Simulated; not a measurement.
# PtTe (TePt-type): one cell under locks on the spin (series 2)

What does it cost to force the spins of PtTe (TePt-type) into other sizes and orders? Cell and atoms stay fixed.

The COD entry's cell or inner coordinates are ideal or old and differ from later refinements, so a difference from it is no clean test against experiment.

Method: DFT PBE+U (U_eff = 7 eV on Pt d), plane waves, PAW, no spin–orbit coupling unless a run says so.

4 further runs of the same task are left out: 4 that didn't finish.

## (1) The starting structure

The structure is trigonal, space group R-3m (No. 166). Conventional cell: a = 3.963 Å, b = 3.963 Å, c = 19.983 Å, α = 90.00°, β = 90.00°, γ = 120.00°. Te (site symmetry 3m) is surrounded by 3 Pt at 2.59 Å. Pt (site symmetry 3m) has 3 Te at 2.59 Å and 3 Pt at 2.72 Å as nearest neighbours.

As a file:

```xyz
8
Lattice="1.9816 -1.1441 13.3221 -1.9816 -1.1441 13.3221 0.0000 -4.5762 13.3221" Properties=species:S:1:pos:R:3 pbc="T T T"
Te    0.0000   -4.5762   25.2720
Te    0.0000   -4.5762   21.3553
Pt    0.0000   -4.5762   30.7140
Pt    0.0000   -4.5762   15.9132
Te    0.0000   -2.2881   18.6109
Te    0.0000   -2.2881   14.6942
Pt    0.0000   -2.2881   24.0530
Pt    0.0000   -2.2881    9.2522
```

The runs: total moment locked, 8.00 μB per cell; site moments held (series factor 0.95; the input gives the size); ferrimagnetic site moments held at first, then free; total moment locked at zero, no site moments, 0.00 μB per cell; total moment held at first, then free, 4.00 μB per cell.

An earlier series on this cell reached its lowest free state from «ferromagnetic start, free, natural orbitals of the symmetric run filled by rank», perhaps among other starts (it ended without moments).

## (2) Total moment locked, 8.00 μB per cell

input.yaml reads:

```yaml
crystal:
  lattice:
    - [1.98156628, -1.14405782, 13.3220621]
    - [-1.98156628, -1.14405782, 13.3220621]
    - [0.0, -4.5762313, 13.3220621]
  atoms:
    - { symbol: Te, position: [0.598, 0.598, 0.701] }
    - { symbol: Te, position: [0.402, 0.402, 0.799] }
    - { symbol: Pt, position: [0.8703333333, 0.8703333333, 0.5648333334], spin: 2.0 }
    - { symbol: Pt, position: [0.1296666667, 0.1296666667, 0.9351666666], spin: 2.0 }
    - { symbol: Te, position: [0.598, 0.598, 0.201] }
    - { symbol: Te, position: [0.402, 0.402, 0.299] }
    - { symbol: Pt, position: [0.8703333333, 0.8703333333, 0.0648333334], spin: 2.0 }
    - { symbol: Pt, position: [0.1296666667, 0.1296666667, 0.4351666666], spin: 2.0 }
basis:
  ecutwfc: 420
  ecutrho_ratio: 4
kpoints:
  mp_grid: { grid: [6, 6, 6] }
hamiltonian:
  xc: pbe
  hubbard:
    sites:
      - { site: 2, l: d, u_eff: 7.0, starting_ns: [{ spin: up, occupation_matrix: s2up }, { spin: down, occupation_matrix: s2down }] }
      - { site: 3, l: d, u_eff: 7.0, starting_ns: [{ spin: up, occupation_matrix: s3up }, { spin: down, occupation_matrix: s3down }] }
      - { site: 6, l: d, u_eff: 7.0, starting_ns: [{ spin: up, occupation_matrix: s6up }, { spin: down, occupation_matrix: s6down }] }
      - { site: 7, l: d, u_eff: 7.0, starting_ns: [{ spin: up, occupation_matrix: s7up }, { spin: down, occupation_matrix: s7down }] }
    occupation_matrices:
      s2up:
        matrix:
          - [0.97, 0.0, 0.0, 0.0, 0.0]
          - [0.0, 0.97, 0.0, 0.0, 0.0]
          - [0.0, 0.0, 0.97, 0.0, 0.0]
          - [0.0, 0.0, 0.0, 0.97, 0.0]
          - [0.0, 0.0, 0.0, 0.0, 0.97]
      s2down:
        matrix:
          - [0.97, 0.0, 0.0, 0.0, 0.0]
          - [0.0, 0.42867, 0.0, 0.0, 0.47035]
          - [0.0, 0.0, 0.42867, 0.47035, 0.0]
          - [0.0, 0.0, 0.47035, 0.56133, 0.0]
          - [0.0, 0.47035, 0.0, 0.0, 0.56133]
      s3up:
        matrix:
          - [0.97, 0.0, 0.0, 0.0, 0.0]
          - [0.0, 0.97, 0.0, 0.0, 0.0]
          - [0.0, 0.0, 0.97, 0.0, 0.0]
          - [0.0, 0.0, 0.0, 0.97, 0.0]
          - [0.0, 0.0, 0.0, 0.0, 0.97]
      s3down:
        matrix:
          - [0.97, 0.0, 0.0, 0.0, 0.0]
          - [0.0, 0.42867, 0.0, 0.0, 0.47035]
          - [0.0, 0.0, 0.42867, 0.47035, 0.0]
          - [0.0, 0.0, 0.47035, 0.56133, 0.0]
          - [0.0, 0.47035, 0.0, 0.0, 0.56133]
      s6up:
        matrix:
          - [0.97, 0.0, 0.0, 0.0, 0.0]
          - [0.0, 0.97, 0.0, 0.0, 0.0]
          - [0.0, 0.0, 0.97, 0.0, 0.0]
          - [0.0, 0.0, 0.0, 0.97, 0.0]
          - [0.0, 0.0, 0.0, 0.0, 0.97]
      s6down:
        matrix:
          - [0.97, 0.0, 0.0, 0.0, 0.0]
          - [0.0, 0.42867, 0.0, 0.0, 0.47035]
          - [0.0, 0.0, 0.42867, 0.47035, 0.0]
          - [0.0, 0.0, 0.47035, 0.56133, 0.0]
          - [0.0, 0.47035, 0.0, 0.0, 0.56133]
      s7up:
        matrix:
          - [0.97, 0.0, 0.0, 0.0, 0.0]
          - [0.0, 0.97, 0.0, 0.0, 0.0]
          - [0.0, 0.0, 0.97, 0.0, 0.0]
          - [0.0, 0.0, 0.0, 0.97, 0.0]
          - [0.0, 0.0, 0.0, 0.0, 0.97]
      s7down:
        matrix:
          - [0.97, 0.0, 0.0, 0.0, 0.0]
          - [0.0, 0.42867, 0.0, 0.0, 0.47035]
          - [0.0, 0.0, 0.42867, 0.47035, 0.0]
          - [0.0, 0.0, 0.47035, 0.56133, 0.0]
          - [0.0, 0.47035, 0.0, 0.0, 0.56133]
    ns_hold: { iters: 8 }
scf:
  occupations: { method: gaussian, width: 0.05 }
  lower_state_search: "off"
  max_iter: 150
output:
  forces: true
  stress: true
  eigenvalues: true
  populations: true
  hubbard:
    sites:
      - { site: 2, l: d }
      - { site: 3, l: d }
      - { site: 6, l: d }
      - { site: 7, l: d }
magnetization:
  spin_polarized: true
  initial_magnetization: 8.0
  spin_locking: { lock_magnetization: hard }
```

The typed matrices put 0.97 on the chosen orbitals and 0.02 on the others, and are held for 8 cycles. The lock stays on to the end, so the result is a constrained state.

Run with:

```console
dft run input.yaml --threads 4 --pin off --max-ram 6144MiB --backend cpu --events-out ev --progress --plain --runs-dir out
```

The log of the run:

```text
[... 1 line left out ...]
Warning: RAYON_NUM_THREADS=4 ignored (pool sized by the plan → 4); use --threads N
basis.fft_grid_basis auto: the FFT boxes are laid along the combinations [[1, 0, -1], [0, 1, -1], [1, 1, -1]] of the cell's own vectors, 3.963, 3.963 and 13.517 Å long. The dense box has 27×27×96 points. Along the cell's own vectors, as sized, it would have 96×96×96, 12.64 times as many. Of the 24 symmetry operations that the crystal satisfies within crystal.symmetry.tolerance (time reversal apart; of a slab, those that keep its plane) the dense box along the cell's own vectors carries 24, and the one as laid loses 20 of those. basis.fft_grid_basis: typed keeps the cell's own vectors: state it where this run's energies or levels are differenced outside the engine with another run's, or held beside a run that keeps those vectors.
Te: projections on atomic orbitals take those of the free atom [Kr] 4d10 5s2 5p4, of charge +0.00 (hamiltonian.pseudopotentials.projection_atoms); the dataset's partial waves leave at most 7.8e-6 of an orbital's norm unspanned inside its sphere
Pt: projections on atomic orbitals take those of the free atom [Kr 4d10 4f14] 5s2 5p6 5d9 6s1, of charge +0.00 (hamiltonian.pseudopotentials.projection_atoms); the dataset's partial waves leave at most 9.1e-5 of an orbital's norm unspanned inside its sphere
Engine: dft, aarch64-unknown-linux-gnu
Pseudopotentials: kind: paw
Pseudopotential: Te, paw, valence charge 16, recommended cutoff 420 eV (normal), Te.paw
Pseudopotential: Pt, paw, valence charge 18, recommended cutoff 420 eV (normal), Pt.paw
Functional definition: PBE
  parameter kappa = 0.804
  parameter beta = 0.06672455060314922
  exchange = pbe_x(kappa = kappa, mu = beta*pi^2/3)
  correlation = pbe_c(beta = beta)
Crystal: 8 atoms, lattice volume = 181.209 Å³
Basis set: ecut = 420 eV, 3585 PW (Γ), FFT grids on a1−a3, a2−a3, a1+a2−a3, exchange–correlation on 54×54×192 points (8 copies of the dense FFT grid, shifted against one another)
Bands: 87, of which v1, the nominal top of the filled ones, is band 68 counted from 1 (67 counted from 0)
Symmetry: 24 space group operations
Space group: R-3m (ITA 166), of the structure as read, at distance tolerance 5.7e-5 Å
Magnetic group: BNS 166.97 (UNI 1327), of the structure as read, at distance tolerance 5.7e-5 Å
k-points: 32 of 216
Non-local potential: Te, projectors of the file, l = 0: 2, l = 1: 2, l = 2: 2, l = 3: 2
Non-local potential: Pt, projectors of the file, l = 0: 3, l = 1: 2, l = 2: 2, l = 3: 1
PAW form: soft (Blöchl's): semilocal exchange-correlation on the pseudo side does not see the compensation charge
PAW one-centre angular grid: Te, 590 points (default); XC on 64 Gauss nodes
PAW one-centre angular grid: Pt, 590 points (default); XC on 64 Gauss nodes
Initial density: superposition of atomic densities (chi_scale 0.1, normalization cell)
Starting moments: Σ|m| = 8 μB on 4 of 8 sites
Initial wavefunctions: pseudopotential atomic-orbital guess
Functional: x = pbe(κ = 0.804, μ = 0.2195149727645171), c = pbe(β = 0.06672455060314922)
SCF iter   1: F=—  HF=-77989.646693 eV  |F-HF|=—  |Δ(HF+E_count)|=         —  Δρ=5.79e-2 (↑5.20e-2 ↓5.79e-2)  dr2=1.14e1  dr2_m=2.74e0  M=8.000 μB ∫|m|=8.000 μB  β_m=0.30  ethr=3.10e-3  ⟨swp⟩=6.3  Hψ=21382  notcnv=0  defer=83
preconditioner: auto → Kerker (q_TF=auto, 2.601 Å⁻¹)  [metal: Δε(μ)=0.017 eV  Ē_g=12.136 eV  σ=0.050 eV  W_gap=0.19  n_scr=58 (ndim 8)  ℏωp=22.1 eV  f_vac=0.010  D(μ)=2.25/eV (n_scr^D=6)]
spin=Collinear: Kerker preconditioning applied to the charge; magnetization (m = ρ↑ − ρ↓) channel mixes plain (no charge-response kernel on spin).
SCF iter   2: F=—  HF=-77988.841039 eV  |F-HF|=—  |Δ(HF+E_count)|=   8.06e-1  Δρ=4.12e-2 (↑3.54e-2 ↓4.12e-2)  dr2=4.59e0  dr2_m=1.43e0  M=8.000 μB ∫|m|=8.000 μB  β_m=0.61  ethr=3.10e-3  ⟨swp⟩=2.0  Hψ=7023  notcnv=0  defer=649
SCF iter   3: F=—  HF=-77988.710444 eV  |F-HF|=—  |Δ(HF+E_count)|=   1.31e-1  Δρ=8.29e-3 (↑3.16e-3 ↓8.29e-3)  dr2=1.01e-1  dr2_m=4.04e-2  M=8.000 μB ∫|m|=8.000 μB  β_m=0.80  ethr=3.10e-3  ⟨swp⟩=2.6  Hψ=7372  notcnv=0  defer=649
SCF iter   4: F=—  HF=-77988.727947 eV  |F-HF|=—  |Δ(HF+E_count)|=   1.75e-2  Δρ=1.67e-3 (↑1.23e-3 ↓1.67e-3)  dr2=1.39e-2  dr2_m=5.56e-4  M=8.000 μB ∫|m|=8.000 μB  β_m=0.80  ethr=7.44e-5  ⟨swp⟩=2.1  Hψ=11102  notcnv=0  defer=684
SCF iter   5: F=—  HF=-77988.725703 eV  |F-HF|=—  |Δ(HF+E_count)|=   2.24e-3  Δρ=3.51e-4 (↑2.33e-4 ↓3.51e-4)  dr2=8.94e-4  dr2_m=1.55e-5  M=8.000 μB ∫|m|=8.000 μB  β_m=0.90  ethr=1.02e-5  ⟨swp⟩=2.0  Hψ=6843  notcnv=0  defer=684
SCF iter   6: F=—  HF=-77988.725715 eV  |F-HF|=—  |Δ(HF+E_count)|=   1.19e-5  Δρ=8.70e-5 (↑7.86e-5 ↓8.70e-5)  dr2=1.33e-4  dr2_m=2.77e-7  M=8.000 μB ∫|m|=8.000 μB  β_m=0.91  ethr=6.57e-7  ⟨swp⟩=2.1  Hψ=6831  notcnv=0  defer=684
SCF iter   7: F=—  HF=-77988.725715 eV  |F-HF|=—  |Δ(HF+E_count)|=   3.46e-8  Δρ=4.39e-5 (↑2.95e-5 ↓4.39e-5)  dr2=1.50e-5  dr2_m=4.25e-7  M=8.000 μB ∫|m|=8.000 μB  β_m=0.95  ethr=9.77e-8  ⟨swp⟩=2.5  Hψ=7699  notcnv=0  defer=684
SCF iter   8: F=—  HF=-77988.725814 eV  |F-HF|=—  |Δ(HF+E_count)|=   9.94e-5  Δρ=1.65e-5 (↑6.56e-6 ↓1.65e-5)  dr2=1.96e-6  dr2_m=7.96e-8  M=8.000 μB ∫|m|=8.000 μB  β_m=0.98  ethr=1.10e-8  ⟨swp⟩=2.0  Hψ=6956  notcnv=0  defer=684
SCF iter   9: F=—  HF=-77988.725814 eV  |F-HF|=—  |Δ(HF+E_count)|=   1.18e-8  Δρ=2.23e-6 (↑1.93e-6 ↓2.23e-6)  dr2=7.11e-8  dr2_m=4.94e-10  M=8.000 μB ∫|m|=8.000 μB  β_m=0.98  ethr=7.35e-11  ⟨swp⟩=11.1  Hψ=30785  notcnv=0
Mixer restart at iter 9: flushing history
[... 5 lines left out ...]
SCF iter  15: F=—  HF=-77995.528854 eV  |F-HF|=—  |Δ(HF+E_count)|=   3.19e-1  Δρ=2.21e-2 (↑2.91e-3 ↓2.21e-2)  dr2=2.75e0  dr2_m=2.12e-1  M=8.000 μB ∫|m|=8.000 μB  β_m=0.05  ethr=5.23e-11  ⟨swp⟩=6.8  Hψ=23820  notcnv=0  defer=292
SCF iter  16: F=—  HF=-77996.744403 eV  |F-HF|=—  |Δ(HF+E_count)|=    1.22e0  Δρ=1.34e-2 (↑3.22e-3 ↓1.34e-2)  dr2=1.64e0  dr2_m=7.10e-2  M=8.000 μB ∫|m|=8.000 μB  β_m=0.12  ethr=5.23e-11  ⟨swp⟩=7.5  Hψ=27092  notcnv=0  defer=699
SCF iter  17: F=—  HF=-77997.093676 eV  |F-HF|=—  |Δ(HF+E_count)|=   3.49e-1  Δρ=2.00e-3 (↑1.84e-3 ↓2.00e-3)  dr2=5.26e-2  dr2_m=1.53e-3  M=8.000 μB ∫|m|=8.000 μB  β_m=0.56  ethr=5.23e-11  ⟨swp⟩=7.4  Hψ=27624  notcnv=0  defer=683
SCF iter  18: F=—  HF=-77997.098033 eV  |F-HF|=—  |Δ(HF+E_count)|=   4.36e-3  Δρ=2.20e-3 (↑9.03e-4 ↓2.20e-3)  dr2=1.17e-2  dr2_m=2.39e-3  M=8.000 μB ∫|m|=8.000 μB  β_m=0.78  ethr=5.23e-11  ⟨swp⟩=6.2  Hψ=23316  notcnv=0  defer=696
SCF iter  19: F=—  HF=-77997.104286 eV  |F-HF|=—  |Δ(HF+E_count)|=   6.25e-3  Δρ=7.31e-4 (↑4.04e-4 ↓7.31e-4)  dr2=3.34e-3  dr2_m=2.12e-4  M=8.000 μB ∫|m|=8.000 μB  β_m=0.89  ethr=5.23e-11  ⟨swp⟩=6.1  Hψ=20476  notcnv=0  defer=696
SCF iter  20: F=—  HF=-77997.105333 eV  |F-HF|=—  |Δ(HF+E_count)|=   1.05e-3  Δρ=1.58e-4 (↑1.13e-4 ↓1.58e-4)  dr2=2.77e-4  dr2_m=5.12e-6  M=8.000 μB ∫|m|=8.000 μB  β_m=0.94  ethr=5.23e-11  ⟨swp⟩=5.2  Hψ=17397  notcnv=0  defer=696
SCF iter  21: F=—  HF=-77997.105405 eV  |F-HF|=—  |Δ(HF+E_count)|=   7.26e-5  Δρ=3.80e-5 (↑3.36e-5 ↓3.80e-5)  dr2=1.76e-5  dr2_m=3.79e-7  M=8.000 μB ∫|m|=8.000 μB  β_m=0.97  ethr=5.23e-11  ⟨swp⟩=4.7  Hψ=15902  notcnv=0  defer=696
SCF iter  22: F=—  HF=-77997.105414 eV  |F-HF|=—  |Δ(HF+E_count)|=   8.37e-6  Δρ=1.46e-5 (↑1.24e-5 ↓1.46e-5)  dr2=2.19e-6  dr2_m=2.40e-8  M=8.000 μB ∫|m|=8.000 μB  β_m=0.99  ethr=5.23e-11  ⟨swp⟩=3.9  Hψ=11593  notcnv=0  defer=696
SCF iter  23: F=—  HF=-77997.105415 eV  |F-HF|=—  |Δ(HF+E_count)|=   1.63e-6  Δρ=4.77e-6 (↑4.51e-6 ↓4.77e-6)  dr2=2.32e-7  dr2_m=4.30e-9  M=8.000 μB ∫|m|=8.000 μB  β_m=0.99  ethr=5.23e-11  ⟨swp⟩=3.0  Hψ=11036  notcnv=0  defer=696
SCF iter  24: F=-77997.105416 eV  HF=-77997.105416 eV  |F-HF|=9.24e-9  |Δ(HF+E_count)|=   1.99e-7  Δρ=1.42e-6 (↑1.28e-6 ↓1.42e-6)  dr2=1.48e-8  dr2_m=2.44e-10  M=8.000 μB ∫|m|=8.000 μB  ethr=5.23e-11  ⟨swp⟩=9.8  Hψ=24708  notcnv=0
WARN: hamiltonian.hubbard: on 4 of 8 specified blocks the occupation matrix of this SCF's result fails the test of the specified filling. At site 2 ↓ (sites count from 0 in the list of atoms of the cell that this SCF solves) the least filled combination of the orbitals specified full has occupation 0.954, and the fullest combination of the orbitals specified empty has occupation 0.757; the filling counts as kept where the first is at least 0.75 and exceeds the second by more than 0.25. The same holds at site 3 ↓, site 6 ↓, site 7 ↓. The state of this SCF's result may not hold the specified filling, though these bounds can also misjudge a state that does. This warning does not say which state is lower in energy, or whether the specified filling is a self-consistent state at all; see hamiltonian.hubbard.sites[].starting_ns, Limitations, and scf.initial_density.shell_occupations in the input reference
SCF 1 converged in 24 iterations: F = -77997.105416 eV  dr2 = 1.48e-8
SCF converged after 24 iterations
Stability checked in part: among states of this total moment the steps that led to this state did not find it unstable. No probe was made; neither looks for a lower state of another moment (fixed_total_moment; see scf.lower_state_search)
Magnetization: 8.0000 μB (72.0000 up, 64.0000 down)
Absolute magnetization: 8.0057 μB (∫|ρ↑−ρ↓|, with the PAW one-centre terms)
Spin contamination: 0.0094 ħ² per cell (⟨S²⟩ above its minimum at these occupations)
Per-site moments (μB) at R_I (Å): [(0.5924946195504264, 1.0694302466709014), (0.5924946195504277, 1.0694302466709023), (0.5916500420806358, 1.0694302466709023), (0.591650042080636, 1.0694302466709016), (0.5924946195504283, 1.0694302466709023), (0.5924946195504274, 1.0694302466709016), (0.5916500420806361, 1.0694302466709014), (0.5916500420806363, 1.0694302466709023)]
Free energy (F): -77997.105416 eV
Harris-Foulkes:  -77997.105416 eV  (|F-HF|=9.24e-9)
Internal energy: -77997.100792 eV  (E = F + TS)
E sigma→0 (E₀):  -77997.103104 eV
Entropy (-TS):   -0.004623 eV (-0.578 meV/atom)
Fermi energy:    14.427824 (↑ 16.242577, ↓ 12.613070) eV
--- Per-component energies (eV) ---
  E_band       = -1887.330435
  E_kinetic    = 3315.098381
  E_local      = -14062.223792  (includes V_loc(G=0)·N_el)
  E_nonlocal   = -428.678425
  E_hartree    = 6863.857822
  E_xc         = -1552.204779
  E_vxc        = -1638.432918  (∫ρ·V_xc dr)
  E_hubbard    = 8.489875  (on-site DFT+U / exact-exchange correction)
  E_vhub       = -112.746634  (the Hubbard potential's part of the band-sum identity)
  E_paw        = -56475.616243  (= ΣΔE_a)
  E_vpaw       = -2688.063826  (= ΣTr[D̂ρ^β])
  E_aug_tail   = -0.000048  (compensation charges beyond the density's cutoff)
  E_ewald      = -15665.823584
  E_smearing   = -0.004623  (= −TS)
  E_closure    = 0.000000  (closes the sum)
  Σ components = -77997.105416   (vs F -77997.105416, Δ=0.00e0)
--- Specified on-site occupations, and those of the state reported ---
  electrons in the specified blocks: 31.2000 specified, 37.0646 found
  site 6 (l=d) ↓: largest change of an orbital's occupation 0.7375; electrons 2.9500 specified, 4.3839 found; spectral distance 1.0432
  site 2 (l=d) ↓: largest change of an orbital's occupation 0.7375; electrons 2.9500 specified, 4.3839 found; spectral distance 1.0432
  site 7 (l=d) ↓: largest change of an orbital's occupation 0.7375; electrons 2.9500 specified, 4.3839 found; spectral distance 1.0432
  site 3 (l=d) ↓: largest change of an orbital's occupation 0.7375; electrons 2.9500 specified, 4.3839 found; spectral distance 1.0432
  site 6 (l=d) ↑: largest change of an orbital's occupation 0.0198; electrons 4.8500 specified, 4.8823 found; spectral distance 0.0384
  site 7 (l=d) ↑: largest change of an orbital's occupation 0.0198; electrons 4.8500 specified, 4.8823 found; spectral distance 0.0384
  site 3 (l=d) ↑: largest change of an orbital's occupation 0.0198; electrons 4.8500 specified, 4.8823 found; spectral distance 0.0384
  site 2 (l=d) ↑: largest change of an orbital's occupation 0.0198; electrons 4.8500 specified, 4.8823 found; spectral distance 0.0384
--- Forces (eV/Å), atoms counted from 1 ---
  atom   1  Te    -0.00000000     0.00000000     1.11231968
  atom   2  Te    -0.00000000    -0.00000000    -1.11231968
  atom   3  Pt     0.00000000     0.00000000     0.11068670
  atom   4  Pt     0.00000000    -0.00000000    -0.11068670
  atom   5  Te    -0.00000000     0.00000000     1.11231968
  atom   6  Te    -0.00000000    -0.00000000    -1.11231968
  atom   7  Pt     0.00000000     0.00000000     0.11068670
  atom   8  Pt     0.00000000    -0.00000000    -0.11068670
  max |Σ_I F_I| component: 1.55e-15 eV/Å
--- Stress (GPa, compression-positive) ---
       18.141221       0.000000       0.000000
        0.000000      18.141221      -0.000000
        0.000000      -0.000000      13.454256
  P = ⅓ Tr σ = 16.5789 GPa (165.789 kbar)
--- Band table (eV; the first three rows and the last of 64) ---
[... 4 lines left out ...]
Occupation matrices written to <dir>
--- Löwdin populations: 8 sites ---
  site symbol       q [e]    m [muB]
     0     Te     15.7626     1.3963
     1     Te     15.7626     1.3963
     2     Pt     18.0607     0.5354
     3     Pt     18.0607     0.5354
     4     Te     15.7626     1.3963
     5     Te     15.7626     1.3963
     6     Pt     18.0607     0.5354
     7     Pt     18.0607     0.5354
  spilling = 0.005195 (of n_electrons = 136.000000)
--- Occupation matrices: 4 shells (run DFT+U table (all-electron-ortho-atomic); ε = 1.24e-3) ---
  Pt2 d_5D: site group C3v (3m)
  Pt2 d_5D up     Tr n = 4.8823  λ = 0.957 0.957 0.989 0.990 0.990  [2× xz 0.28 E(1.00) | 3× z2 0.33 E(0.67)]
  Pt2 d_5D dn     Tr n = 4.3839  λ = 0.757 0.757 0.954 0.957 0.957  [2× xz 0.29 E(1.00) | z2 1.00 A1(1.00) | 2× x2-y2 0.29 E(1.00)]
  specified occupation → Pt2 d_5D up: matrix, ‖Δ‖_F = 0.0384, Tr Δ = -0.0323, displaced = 0.0422, d_λ = 0.0384; orbital distance = 0.0000
  specified occupation → Pt2 d_5D dn: matrix, ‖Δ‖_F = 1.0432, Tr Δ = -1.4339, displaced = 0.7580, d_λ = 1.0432; orbital distance = 0.0053
  Pt3 d_5D: site group C3v (3m)
  Pt3 d_5D up     Tr n = 4.8823  λ = 0.957 0.957 0.989 0.990 0.990  [2× xz 0.28 E(1.00) | 3× z2 0.33 E(0.67)]
  Pt3 d_5D dn     Tr n = 4.3839  λ = 0.757 0.757 0.954 0.957 0.957  [2× xz 0.29 E(1.00) | z2 1.00 A1(1.00) | 2× x2-y2 0.29 E(1.00)]
  specified occupation → Pt3 d_5D up: matrix, ‖Δ‖_F = 0.0384, Tr Δ = -0.0323, displaced = 0.0422, d_λ = 0.0384; orbital distance = 0.0000
  specified occupation → Pt3 d_5D dn: matrix, ‖Δ‖_F = 1.0432, Tr Δ = -1.4339, displaced = 0.7580, d_λ = 1.0432; orbital distance = 0.0053
  Pt6 d_5D: site group C3v (3m)
  Pt6 d_5D up     Tr n = 4.8823  λ = 0.957 0.957 0.989 0.990 0.990  [2× xz 0.28 E(1.00) | 3× z2 0.33 E(0.67)]
  Pt6 d_5D dn     Tr n = 4.3839  λ = 0.757 0.757 0.954 0.957 0.957  [2× xz 0.29 E(1.00) | z2 1.00 A1(1.00) | 2× x2-y2 0.29 E(1.00)]
  specified occupation → Pt6 d_5D up: matrix, ‖Δ‖_F = 0.0384, Tr Δ = -0.0323, displaced = 0.0422, d_λ = 0.0384; orbital distance = 0.0000
  specified occupation → Pt6 d_5D dn: matrix, ‖Δ‖_F = 1.0432, Tr Δ = -1.4339, displaced = 0.7580, d_λ = 1.0432; orbital distance = 0.0053
  Pt7 d_5D: site group C3v (3m)
  Pt7 d_5D up     Tr n = 4.8823  λ = 0.957 0.957 0.989 0.990 0.990  [2× xz 0.28 E(1.00) | 3× z2 0.33 E(0.67)]
  Pt7 d_5D dn     Tr n = 4.3839  λ = 0.757 0.757 0.954 0.957 0.957  [2× xz 0.29 E(1.00) | z2 1.00 A1(1.00) | 2× x2-y2 0.29 E(1.00)]
  specified occupation → Pt7 d_5D up: matrix, ‖Δ‖_F = 0.0384, Tr Δ = -0.0323, displaced = 0.0422, d_λ = 0.0384; orbital distance = 0.0000
  specified occupation → Pt7 d_5D dn: matrix, ‖Δ‖_F = 1.0432, Tr Δ = -1.4339, displaced = 0.7580, d_λ = 1.0432; orbital distance = 0.0053
  Tr n, λ and their labels are of the run-group-symmetrised matrices; stabiliser: 24 of 48 elements of G0×{1,Θ} (closed), max defect 4.7e-15 at τ = 2.6e-4
```

It took 51 s on 4 threads of Arm Neoverse V2, shared host; peak memory 1.2 GiB.

Result: no gap, pressure 16.6 GPa, moments in spheres Te 0.59; Pt 0.59 μB, largest force component 1.11 eV/Å, 24 symmetry operations imposed. The program reports that the typed filling wasn't kept.

How the shells are filled (orbitals counted by the eigenvalues of the occupation matrices):

```tsv
shell	channel	electrons	over 0.8	0.2 to 0.8	under 0.2
Pt 5d (atom 3)	up	4.88	5	0	0
Pt 5d (atom 3)	down	4.38	3	2	0
```

[end of part 1 of 3]
